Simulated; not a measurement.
**ScAl under changes of volume**

One of the cells (19.142 Å³/atom); the others are scaled copies at fixed shape and fractional positions:

```
Sc Al
1.0
     3.37035    0.00000    0.00000
     0.00000    3.37035    0.00000
     0.00000    0.00000    3.37035
Sc Al
1 1
Direct
  0.50000 0.50000 0.50000
  0.00000 0.00000 0.00000
```

The cell comes from a database or a generator and needn't be the stable form of this composition.

```yaml
Program: an electronic-structure code
Functional: PBE
Potentials_or_basis: built-in PAW
Cutoff: "420 eV (not typed: the program's choice for these potentials)"
k_mesh: 8 × 8 × 8
Occupations: fermi-dirac, width 0.05 eV
Spin: no spin polarisation
```

```csv
volume (Å³/atom),energy over the lowest point (meV/atom),pressure (GPa)
17.994,22.88,6.1
18.377,10.75,4.1
18.759,3.27,2.3
19.142,0.00,0.6
19.525,?,?
19.908,4.50,-2.3
20.291,11.56,-3.5
```

Task: What does the run at 19.525 Å³/atom give?

Result: Energy over the lowest point 0.54 meV/atom; pressure -0.9 GPa.

Worked out: A Birch-Murnaghan fit of order 3 (a polynomial in V^(-2/3)) to the other rows has its minimum at 19.28 Å³/atom with B0 = V·E''(V) = 77 GPa and B' = 4.1. It gives 0.53 meV/atom at 19.525 Å³/atom, against the run's 0.54, and -dE/dV = -1.0 GPa, against -0.9.

Energies are extrapolated to zero smearing.

Timing: 7 timed runs behind this (PBE single point; inputs of 2 atoms) took 0.69 to 1.7 s of wall time each (median 1.2 s), on 2 threads of Intel Xeon Platinum 8375C (Ice Lake). Launch command: `dft run input.yaml --threads 2 --pin off --max-ram 5120MiB --backend cpu --events-out ev --progress --plain --runs-dir out`. The hosts were shared with other jobs. The program was a development build.
